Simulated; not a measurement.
The system is CuO.

```
Cu O
1.0
     2.34185   -1.71130    0.00000
    -1.49182   -1.71130   -5.05787
     2.34185    5.13390    0.00000
Cu O
4 4
Direct
  0.32133 0.95658 0.29054
  0.67867 0.04342 0.70946
  0.32256 0.52186 0.68365
  0.67744 0.47814 0.31635
  0.41767 0.70732 0.00990
  0.41393 0.79268 0.65850
  0.22494 0.34817 0.07342
  0.94346 0.15183 0.25818
```

Base run:

- Program: an electronic-structure code
- Functional: LDA
- Potentials or basis: built-in PAW
- Cutoff: 420 eV (not typed: the program's choice for these potentials)
- k mesh: 9 × 5 × 5
- Occupations: fermi-dirac, width 0.05 eV
- Spin: no spin polarisation
- Hubbard terms: Cu d U = 4.5 eV

Its results: band gap on the k mesh none (metal or under the smearing width); pressure 42.1 GPa; largest force 15.668 eV/Å.

Q: The run is repeated on the same cell with these changes: functional from LDA to r2SCAN; cutoff from 420 eV (not typed: the program's choice for these potentials) to 500 eV (not typed: the program's choice for these potentials); hubbard terms from Cu d U = 4.5 eV to Cu d U = 5.3 eV. What comes out?

A: Band gap on the k mesh none (metal or under the smearing width); pressure 52.6 GPa; largest force 16.944 eV/Å.

Several settings changed at once, so the effect can't be laid on one alone.

Caveats: the pressure on the cell as given is tens of GPa; the run has no spin polarisation; U without spin polarisation on a metal has little footing; the PAW data sets come from PBE, with cores solved anew for the run's functional, which leaves a small shift of forces and pressure; forces of over 1 eV/Å show positions far from the minimum, so gaps and moduli don't describe the material at rest.

Wall-clock times with 8 atoms in the input: LDA+U band structure, 41 s; r2SCAN+U band structure, 74 s. They ran on 4 threads of Arm Neoverse V2. Launch command: `dft run input.yaml --threads 4 --pin off --max-ram 11264MiB --backend cpu --events-out ev --progress --plain --runs-dir out`. This isn't a like-for-like benchmark. The hosts were shared with other jobs. The program was a development build.
